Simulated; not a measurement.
AgPt:

```xyz
2
Lattice="1.3977 0.8069 4.7465 -1.3977 0.8069 4.7465 0.0000 -1.6139 4.7465" Properties=species:S:1:pos:R:3 pbc="T T T"
Pt    0.0000    0.0000    7.1197
Ag    0.0000    0.0000    0.0000
```

The cell comes from a database or a generator and needn't be the stable form of this composition.

Program: an electronic-structure code. Alike in all runs: potentials or basis built-in PAW; no spin polarisation; cell as given; k mesh 6 × 6 × 6; smearing fermi-dirac 0.05 eV; the mesh is coarse, so values aren't converged. Hardware: 1 × NVIDIA H100 80GB HBM3 with 2 threads of AMD EPYC 7R13 Processor (Zen 3), with other jobs on the host.

Order these runs on this cell by their wall time, lowest first.
A. task band structure; level HSE03; cutoff (eV) 420; points for each segment of the path 4
B. task single point; level r2SCANh; cutoff (eV) 500
C. task single point; level PBEsol0; cutoff (eV) 420

B (24 s), A (57 s), C (200 s).

Caveats: all runs use coarse meshes.
